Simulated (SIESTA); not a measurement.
Runs of SIESTA 5.4.2 on CuO (Tenorite). The structure is monoclinic, space group C2/c (No. 15). The conventional cell has a = 4.684 Å, b = 3.423 Å, c = 5.129 Å, α = 90.00°, β = 99.54°, γ = 90.00°. Cu (site symmetry -1) has 4 O at 1.95 to 1.96 Å as nearest neighbours. O (site symmetry 2) is surrounded by 4 Cu at 1.95 to 1.96 Å. 

```csv
task,level,potentials or basis,cell,force tolerance,energy shift,gap on the mesh (eV),pressure (GPa),V0 of scaled cells (Å³/atom),B0 (GPa),largest force (eV/Å)
band structure,LDA,"PseudoDojo 0.4 standard (LDA files), DZP (energy shift 0.003 Ry; two zetas on semicore shells)",as given,-,0.003 Ry,none,-8.0,-,-,0.31
band structure,BLYP,"PseudoDojo 0.4 standard (PBE files), DZP (energy shift 0.002 Ry)",as given,-,0.002 Ry,none,13.7,-,-,0.04
band structure,PBE,"PseudoDojo 0.4 standard (PBE files), SZ (energy shift 0.002 Ry)",as given,-,0.002 Ry,none,16.9,-,-,0.03
equation of state,vdW-DF-cx,"PseudoDojo 0.4 standard (PBE files), DZP (energy shift 0.003 Ry; two zetas on semicore shells)",as given,-,0.003 Ry,-,-,10.19,(b),-
band structure,PBE,"PseudoDojo 0.4 standard (PBE files), DZ (energy shift 0.002 Ry)",as given,-,0.002 Ry,none,6.9,-,-,(d)
band structure,PBE,"PseudoDojo 0.4 standard (PBE files), TZDP (energy shift 0.01 Ry)",as given,-,0.01 Ry,none,4.7,-,-,0.13
equation of state,PBE,"SG15 1.2 NC or PseudoDojo by element (PBE files), DZP (energy shift 0.002 Ry)",as given,-,0.002 Ry,-,-,(c),(a),-
relaxation of cell and atoms,PBEGcGxHEG,"PseudoDojo 0.4 standard (PBE files), DZP (energy shift 0.002 Ry)",relaxed,0.04 eV/Å,0.002 Ry,none,0.0,-,-,0.01
```

Alike in all rows: no spin polarisation; k mesh 10 × 10 × 5; smearing fermi-dirac 0.05 eV; grid cutoff 800 Ry.

Task: Fill in the values left out.

Result: (a) 147; (b) 175; (c) 10.66; (d) 0.08.

Caveats: the basis of atomic orbitals isn't converged, which shifts pressures, moduli and gaps; the run has no spin polarisation; semilocal functionals often make such compounds metallic where correlation or magnetic order opens a gap, which also shifts bond lengths (some runs); semicore shells carry a single zeta, which can move pressures by several GPa and volumes by a few percent (some runs); short orbitals over semicore shells can move pressures by several GPa (some runs); the potentials were made for another functional, which shifts forces and pressure (some runs); the basis has no polarisation orbitals (some runs).

A k mesh can miss the band edges.

A gap of «none» marks a metal or a gap under the smearing width.

Not every run made on this cell is shown here.

Wall times with 4 atoms in the input: PBE band structure (3 runs), 18 to 66 s each; LDA band structure, 51 s; BLYP band structure, 65 s; PBEGcGxHEG cell relaxation, 3.8 min; PBE equation of state, 5 min; vdW-DF-cx equation of state, 8 min. They ran on one thread of various Arm Neoverse and Intel Xeon processors. Each time covers all that its run computed. The hosts were shared, so the times are rough.
